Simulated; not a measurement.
CsHSO3: pressure against volume

CsHSO3, R3m, a = 6.339 Å, c = 8.676 Å. The structure is a Materials Project entry; whether it is the stable form wasn't checked. The program: r2SCAN, PAW, 500 eV, Γ-centred 6×6×6 mesh on 6 atoms, Gaussian smearing 0.02 eV; no spin polarisation. Shape and atoms are relaxed at each volume; pressure is positive in compression.

| V (Å³/atom) | P (GPa) |
| --- | --- |
| 15.767 | 1.30 |
| 16.271 | ? |
| 16.774 | 0.00 |
| 17.277 | -0.44 |
| 17.780 | -0.73 |

Question: Take V0 = 16.774 Å³/atom, fit the third-order Birch–Murnaghan form to the other rows, and predict the missing pressure.

Answer: With the Eulerian strain f = ½[(V0/V)^(2/3) − 1] and y = P/[3f(1 + 2f)^(5/2)], the form is the line y = B0 + 1.5 B0 (B0′ − 4) f. Rows (f, y): 0.02107, 18.55; -0.00975, 15.80; -0.01904, 14.08. Means f = -0.002573, y = 16.143; Σ(Δf)² = 0.0008817, ΣΔfΔy = 0.09334; the slope is their ratio. y = 16.42 + 105.9 f GPa, so B0 = 16.4 GPa and B0′ = 4 + 2 × (105.9)/(3 × 16.42) = 8.30. At V = 16.271, f = 0.01025, y = 17.505 and P = 0.57 GPa. The run gave 0.57 GPa, the same to the digits shown. A B0′ outside 2 to 8 is unusual except in layered or molecular crystals, and here it hangs on few rows.

Cost: 5 runs of about 19 core-minutes in all, on AMD EPYC (Zen 3) (shared hosts).